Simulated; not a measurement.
Fe: the effect of fixed moment

Crystal: Fe.

```
Fe
1.0
     0.02466    1.74032    1.76881
     1.76939    0.00758    1.78590
     1.79126    1.77927   -0.01429
Fe
1
Direct
  0.00000 0.00000 0.00000
```

This isn't the form of Fe at room conditions, which is bcc.

The cell isn't the ideal one: cell sheared at random, sigma 0.01, atoms nudged by 0.01 Å.

Alike in all runs:

* Program: an electronic-structure code
* Task: single point
* Functional: PBE
* Potentials or basis: built-in PAW
* Cutoff: 420 eV (not typed: the program's choice for these potentials)
* k mesh: 11 × 11 × 11
* Occupations: fermi-dirac, width 0.05 eV

Question: One run gave: energy over the lowest run 12264.8 meV/atom; pressure 250.4 GPa. Which fixed moment did it use?
A. 6
B. 0.8
C. 2.2
D. 4.5
E. 3.8

Answer: A.

```tsv
fixed moment	spin	starting moments	energy over the lowest run (meV/atom)	pressure (GPa)
0	collinear spin, program default start	-	46.3	-18.1
0.8	collinear spin, ferromagnetic start	[0.8] μB	8.1	-13.2
1.5	collinear spin, ferromagnetic start	[1.5] μB	0.0	-4.4
2.2	collinear spin, ferromagnetic start	[2.2] μB	22.5	9.9
3	collinear spin, ferromagnetic start	[3.0] μB	249.5	33.2
3.8	collinear spin, ferromagnetic start	[3.8] μB	1581.0	69.0
4.5	collinear spin, ferromagnetic start	[4.5] μB	4045.8	118.5
6	collinear spin, ferromagnetic start	[6.0] μB	12264.8	250.4
```

Caveats: the total moment is fixed, so each spin has its own Fermi level; the thresholds are loose for stress; the pressure on the cell as given is tens of GPa (some runs).

Timing: 8 timed runs behind this (PBE single point) took 2 to 4.5 s of wall time each (median 3 s), on 2 threads of AMD EPYC 9B45 (Zen 5). Launch command: `dft run input.yaml --threads 2 --pin off --max-ram 5632MiB --backend cpu --events-out ev --progress --plain --runs-dir out`. The hosts were shared with other jobs. The program was a development build.
